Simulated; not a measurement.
# BiAu2 (Maldonite) (Fd-3m): reference runs, part 2 of 2

The steps go on from the part before.

**9. Single point, PBEsol, 21.71 Å³/atom (volume scaled by 1.04)**

input.yaml

```yaml
crystal:
  lattice:
    - [0.0, 4.0232559926, 4.0232559926]
    - [4.0232559926, 0.0, 4.0232559926]
    - [4.0232559926, 4.0232559926, 0.0]
  atoms:
    - { symbol: Bi, position: [0.75, 0.75, 0.75] }
    - { symbol: Bi, position: [0.5, 0.5, 0.5] }
    - { symbol: Au, position: [0.125, 0.625, 0.125] }
    - { symbol: Au, position: [0.125, 0.125, 0.625] }
    - { symbol: Au, position: [0.625, 0.125, 0.125] }
    - { symbol: Au, position: [0.125, 0.125, 0.125] }
hamiltonian:
  xc: pbesol
  pseudopotentials: { kind: paw }
kpoints:
  mp_grid: { grid: [6, 6, 6] }
scf:
  occupations: { method: fermi_dirac, width: 0.05 }
output:
  forces: true
  stress: true
  eigenvalues: true
```

Potentials or basis: built-in PAW.

The run is started by

```bash
> dft run input.yaml --threads 2 --pin off --max-ram 5632MiB --backend cpu --events-out ev --progress --plain --runs-dir out
```

The program printed:

```text
Warning: RAYON_NUM_THREADS=2 ignored (pool sized by the plan → 2); use --threads N
Engine: dft, x86_64-unknown-linux-gnu
Pseudopotentials: kind: paw
Pseudopotential: Bi, paw, valence charge 15, recommended cutoff 420 eV (normal), Bi.paw
Pseudopotential: Au, paw, valence charge 19, recommended cutoff 420 eV (normal), Au.paw
Functional definition: PBEsol
  exchange = pbesol_x
  correlation = pbesol_c
Crystal: 6 atoms, lattice volume = 130.246 Å³
Basis set: ecut = 420 eV, 2637 PW (Γ), exchange–correlation on 80×80×80 points (8 copies of the dense FFT grid, shifted against one another)
Bands: 64, of which v1, the nominal top of the filled ones, is band 53 counted from 1 (52 counted from 0)
Symmetry: 48 space group operations
Space group: Fd-3m (ITA 227), of the structure as read, at distance tolerance 5.1e-5 Å
k-points: 16 of 216
Non-local potential: Bi, projectors of the file, l = 0: 2, l = 1: 2, l = 2: 2, l = 3: 2
Non-local potential: Au, projectors of the file, l = 0: 3, l = 1: 2, l = 2: 2, l = 3: 1
PAW form: soft (Blöchl's): semilocal exchange-correlation on the pseudo side does not see the compensation charge
PAW frozen core: Bi, regenerated for the run's functional, and the local potential with it (the file was generated under x = pbe(κ = 0.804, μ = 0.2195149727645171), c = pbe(β = 0.06672455060314922))
PAW frozen core: Au, regenerated for the run's functional, and the local potential with it (the file was generated under x = pbe(κ = 0.804, μ = 0.2195149727645171), c = pbe(β = 0.06672455060314922))
PAW one-centre angular grid: Bi, 590 points (default); XC on 64 Gauss nodes
PAW one-centre angular grid: Au, 590 points (default); XC on 64 Gauss nodes
Initial density: superposition of atomic densities (neutral atoms: chi_scale 0, normalization atom), corrected by the library's trained network
Initial wavefunctions: pseudopotential atomic-orbital guess
Functional: x = pbesol(κ = 0.804, μ = 0.12345679012345678), c = pbesol(β = 0.046)
SCF iter   1: F=—  HF=-76512.691983 eV  |F-HF|=—  |Δ(HF+E_count)|=         —  Δρ=5.33e-3  dr2=3.28e-2  ethr=1.77e-3  ⟨swp⟩=6.1  Hψ=3749  notcnv=0  defer=15
preconditioner: auto → Kerker (q_TF=auto, 2.636 Å⁻¹)  [metal: Δε(μ)=0.065 eV  Ē_g=13.789 eV  σ=0.050 eV  W_gap=0.29  n_scr=50 (ndim 8)  ℏωp=28.0 eV  f_vac=0.000  D(μ)=2.00/eV (n_scr^D=14)]
SCF iter   2: F=—  HF=-76512.685081 eV  |F-HF|=—  |Δ(HF+E_count)|=   6.90e-3  Δρ=2.26e-3  dr2=6.06e-3  ethr=3.09e-5  ⟨swp⟩=2.8  Hψ=1836  notcnv=0  defer=41
SCF iter   3: F=—  HF=-76512.683287 eV  |F-HF|=—  |Δ(HF+E_count)|=   1.79e-3  Δρ=6.83e-4  dr2=1.19e-3  ethr=5.72e-6  ⟨swp⟩=2.0  Hψ=1300  notcnv=0  defer=41
SCF iter   4: F=—  HF=-76512.682948 eV  |F-HF|=—  |Δ(HF+E_count)|=   3.38e-4  Δρ=1.51e-4  dr2=1.14e-4  ethr=1.12e-6  ⟨swp⟩=2.1  Hψ=1417  notcnv=0  defer=41
SCF iter   5: F=—  HF=-76512.682919 eV  |F-HF|=—  |Δ(HF+E_count)|=   2.89e-5  Δρ=4.57e-5  dr2=1.71e-6  ethr=1.08e-7  ⟨swp⟩=2.1  Hψ=1368  notcnv=0  defer=41
SCF iter   6: F=—  HF=-76512.682916 eV  |F-HF|=—  |Δ(HF+E_count)|=   3.50e-6  Δρ=1.07e-5  dr2=1.02e-7  ethr=1.61e-9  ⟨swp⟩=2.0  Hψ=1587  notcnv=0  defer=41
SCF iter   7: F=-76512.682916 eV  HF=-76512.682916 eV  |F-HF|=5.52e-9  |Δ(HF+E_count)|=   8.75e-9  Δρ=2.81e-6  dr2=1.26e-8  ethr=9.43e-11  ⟨swp⟩=9.3  Hψ=4363  notcnv=0
SCF 1 converged in 7 iterations: F = -76512.682916 eV  dr2 = 1.26e-8
SCF converged after 7 iterations
Free energy (F): -76512.682916 eV
Harris-Foulkes:  -76512.682916 eV  (|F-HF|=5.52e-9)
Internal energy: -76512.666010 eV  (E = F + TS)
E sigma→0 (E₀):  -76512.674463 eV
Entropy (-TS):   -0.016905 eV (-2.818 meV/atom)
Fermi energy:    16.130049 eV
--- Per-component energies (eV) ---
  E_band       = -1189.933433
  E_kinetic    = 3020.117122
  E_local      = -11225.225258  (includes V_loc(G=0)·N_el)
  E_nonlocal   = 1433.693024
  E_hartree    = 4498.261197
  E_xc         = -1207.537230
  E_vxc        = -1387.241702  (∫ρ·V_xc dr)
  E_paw        = -59280.207596  (= ΣΔE_a)
  E_vpaw       = -2027.793972  (= ΣTr[D̂ρ^β])
  E_aug_tail   = 0.004825  (compensation charges beyond the density's cutoff)
  E_ewald      = -13753.189516
  E_core_change = 1.417421  (= ΣΔE_core)
  E_smearing   = -0.016905  (= −TS)
  E_closure    = 0.000000  (closes the sum)
  Σ components = -76512.682916   (vs F -76512.682916, Δ=0.00e0)
--- Forces (eV/Å), atoms counted from 1 ---
  atom   1  Bi    -0.00000000    -0.00000000     0.00000000
  atom   2  Bi    -0.00000000     0.00000000    -0.00000000
  atom   3  Au     0.00000000     0.00000000    -0.00000000
  atom   4  Au     0.00000000    -0.00000000     0.00000000
  atom   5  Au     0.00000000    -0.00000000    -0.00000000
  atom   6  Au     0.00000000    -0.00000000     0.00000000
  max |Σ_I F_I| component: 7.40e-17 eV/Å
--- Stress (GPa, compression-positive) ---
       -4.204295       0.000000       0.000000
        0.000000      -4.204295       0.000000
       -0.000000      -0.000000      -4.204295
  P = ⅓ Tr σ = -4.2043 GPa (-42.043 kbar)
--- Band table (eV; the first three rows and the last of 16) ---
  k-point 0: bands = ["-89.2361", "-89.2261", "-89.2261", "-89.2261", "-40.7963", "-40.6776", "-40.6776", "-40.6776", "-40.6384", "-40.6384", "-40.5648", "-40.5648", "-40.5648", "-40.5582", "-40.5582", "-40.5582", "-6.8349", "-6.8349", "-6.8349", "-6.8177", "-6.8177", "-6.7564", "-6.7564", "-6.7504", "-6.7504", "-6.7504", "3.5203", "6.7483", "8.4876", "10.1252", "10.1252", "10.1252", "10.4229", "10.4229", "10.4229", "10.9165", "10.9165", "12.9409", "13.0165", "13.0165", "13.0165", "13.1376", "13.1376", "13.1376", "13.1829", "13.1829", "14.3229", "14.3229", "14.3229", "14.6010", "14.6010", "14.6010", "16.2238", "16.2238", "16.2238", "16.4299", "18.4240", "18.4240", "19.5160", "19.5160", "19.5160", "23.6438", "23.6438", "23.6438"]
  k-point 1: bands = ["-89.2356", "-89.2266", "-89.2261", "-89.2261", "-40.7872", "-40.6755", "-40.6737", "-40.6737", "-40.6361", "-40.6361", "-40.5699", "-40.5699", "-40.5697", "-40.5648", "-40.5593", "-40.5593", "-6.8379", "-6.8379", "-6.8327", "-6.8135", "-6.8135", "-6.7618", "-6.7618", "-6.7529", "-6.7461", "-6.7461", "3.6764", "6.4691", "8.5974", "10.1882", "10.2341", "10.2341", "10.5434", "10.5434", "10.7602", "10.9830", "10.9830", "12.0808", "12.7910", "12.7910", "12.9519", "12.9979", "12.9979", "13.0058", "13.1270", "13.1270", "13.9563", "13.9563", "14.5629", "14.6009", "14.8098", "14.8098", "15.7279", "16.1260", "16.1260", "17.2228", "18.3716", "18.3716", "20.5373", "20.5373", "20.7292", "22.4880", "23.3683", "23.3683"]
  k-point 2: bands = ["-89.2344", "-89.2278", "-89.2261", "-89.2261", "-40.7671", "-40.6670", "-40.6663", "-40.6663", "-40.6267", "-40.6267", "-40.5989", "-40.5863", "-40.5863", "-40.5648", "-40.5599", "-40.5599", "-6.8412", "-6.8412", "-6.8290", "-6.8082", "-6.8082", "-6.7674", "-6.7674", "-6.7573", "-6.7425", "-6.7425", "4.0846", "5.9098", "8.7188", "10.2473", "10.4678", "10.4678", "10.8473", "10.8473", "11.1806", "11.2551", "11.2551", "11.7402", "12.1761", "12.1761", "12.3929", "12.7319", "12.7319", "12.9847", "13.1085", "13.1085", "13.4032", "13.4032", "13.8755", "14.5155", "14.5155", "14.6008", "15.8954", "16.5677", "16.5677", "18.7774", "18.7774", "19.0237", "20.0353", "21.6434", "21.6434", "22.8688", "22.8688", "23.5598"]
  k-point 15: bands = ["-89.2311", "-89.2311", "-89.2261", "-89.2261", "-40.7109", "-40.7109", "-40.6408", "-40.6408", "-40.6188", "-40.6188", "-40.6112", "-40.6112", "-40.5881", "-40.5881", "-40.5689", "-40.5689", "-6.8492", "-6.8492", "-6.8047", "-6.8047", "-6.7878", "-6.7878", "-6.7769", "-6.7769", "-6.7343", "-6.7343", "5.0213", "5.0213", "9.5303", "9.5303", "10.8222", "10.8222", "10.9996", "10.9996", "11.1396", "11.1396", "11.7102", "11.7102", "11.8123", "11.8123", "12.3147", "12.3147", "12.4509", "12.4509", "12.8761", "12.8761", "13.0726", "13.0726", "13.4388", "13.4388", "14.8737", "14.8737", "16.2962", "16.2962", "19.0473", "19.0473", "19.3731", "19.3731", "21.3330", "21.3330", "22.7134", "22.7134", "23.9031", "23.9031"]
```

Run time: 1.9 s. Hardware: 2 threads of Intel Xeon 6975P-C (Granite Rapids), shared host; peak memory 0.53 GiB.

Results:

```
Free energy            : -76512.6829 eV
Pressure               : -4.2 GPa
Band gap on the k mesh : none (metal or under the smearing width)
```

Caveat: spin-orbit coupling is left out, which moves the levels of the heavy elements; the PAW data sets come from PBE, with cores solved anew for the run's functional, which leaves a small shift of forces and pressure.

**10. Single point, PBEsol, 22.13 Å³/atom (volume scaled by 1.06)**

input.yaml: that of step 9 with these lines changed.

```diff
@@ -2,5 +2,5 @@
   lattice:
-    - [0.0, 4.0232559926, 4.0232559926]
-    - [4.0232559926, 0.0, 4.0232559926]
-    - [4.0232559926, 4.0232559926, 0.0]
+    - [0.0, 4.0488825178, 4.0488825178]
+    - [4.0488825178, 0.0, 4.0488825178]
+    - [4.0488825178, 4.0488825178, 0.0]
   atoms:
```

The run is started by

```bash
> dft run input.yaml --threads 2 --pin off --max-ram 5632MiB --backend cpu --events-out ev --progress --plain --runs-dir out
```

Wall time 2 s (2 threads of Intel Xeon 6975P-C (Granite Rapids), shared host); peak memory 0.53 GiB.

It converged, with:

- Free energy: -76512.6029 eV
- Pressure: -6.0 GPa
- Band gap on the k mesh: none (metal or under the smearing width)

Caveat: spin-orbit coupling is left out, which moves the levels of the heavy elements; the PAW data sets come from PBE, with cores solved anew for the run's functional, which leaves a small shift of forces and pressure.

**11. Equation of state, PBEsol**

No new run: the results of the series are fitted here.

Results:

```yaml
Equilibrium_volume: 20.90 Å³/atom
Bulk_modulus: 123 GPa
Pressure_derivative_of_the_bulk_modulus: 5.3
```

Energy against volume, from the lowest point:
| volume (Å³/atom) | energy (meV/atom) |
| --- | --- |
| 19.620 | 34.29 |
| 20.038 | 14.89 |
| 20.455 | 3.79 |
| 20.873 | 0.00 |
| 21.290 | 2.66 |
| 21.708 | 11.01 |
| 22.125 | 24.36 |

Caveat: spin-orbit coupling is left out, which moves the levels of the heavy elements.

**12. The runs side by side**

```csv
task,cell,gap on the mesh (eV),pressure (GPa)
single point,as given,none,0.2
single point,"atoms moved at random, drawn with an rms of 0.05 Å",none,0.2
equation of state,as given,-,-
```

Alike in all rows: level PBEsol; potentials or basis built-in PAW; no spin polarisation; k mesh 6 × 6 × 6; cutoff (eV) 420; smearing fermi-dirac 0.05 eV.

Caveats: spin-orbit coupling is left out, which moves the levels of the heavy elements; the PAW data sets come from PBE, with cores solved anew for the run's functional, which leaves a small shift of forces and pressure (some runs).

Total energies depend on the potentials used, so only differences within one code and one set of settings carry meaning.
